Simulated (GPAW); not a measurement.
The system is TaRu.

```
Ta Ru
1.0
     3.18700    0.00000    0.00000
     0.00000    3.18700    0.00000
     0.00000    0.00000    3.18700
Ta Ru
1 1
Cartesian
  1.5935 1.5935 1.5935
  0.0000 0.0000 0.0000
```

```yaml
Program: GPAW 26.7.0
Task: relaxation of cell and atoms
Functional: PW91
Potentials_or_basis: PAW data sets generated in the run's folder for this functional
Cutoff: 600 eV
Basis: pw
k_mesh: 7 × 7 × 7
Occupations: fermi-dirac, width 0.05 eV
Spin: no spin polarisation
```

At the start: pressure -3.6 GPa; volume 16.19 Å³/atom.

Task: Where does the relaxation end?

Result: Over 3 steps the energy falls by 2.6 meV/atom and the volume is 15.94 Å³/atom (-1.5 %); space group Pm-3m (No. 221, to 0.05 Å).

Step by step:
```tsv
step	energy change (eV)	largest force (eV/Å)	pressure (GPa)	volume (Å³)
1	0.0000	0.0000	-3.64	32.37
2	-0.0040	0.0000	-1.75	32.12
3	-0.0052	0.0000	0.03	31.89
```

Final structure:
```
CELL_PARAMETERS angstrom
3.17102 0.00000 0.00000
0.00000 3.17102 0.00000
0.00000 0.00000 3.17102
ATOMIC_POSITIONS crystal
Ta 0.50000 0.50000 0.50000
Ru 0.00000 0.00000 0.00000
```

Caveat: the real-space grid changes only in steps as the cell moves.

The PW91 cell relaxation behind this (2 atoms in its input) took 39 s on one thread of Arm Neoverse V1. The host was shared with other jobs, which can slow a run.
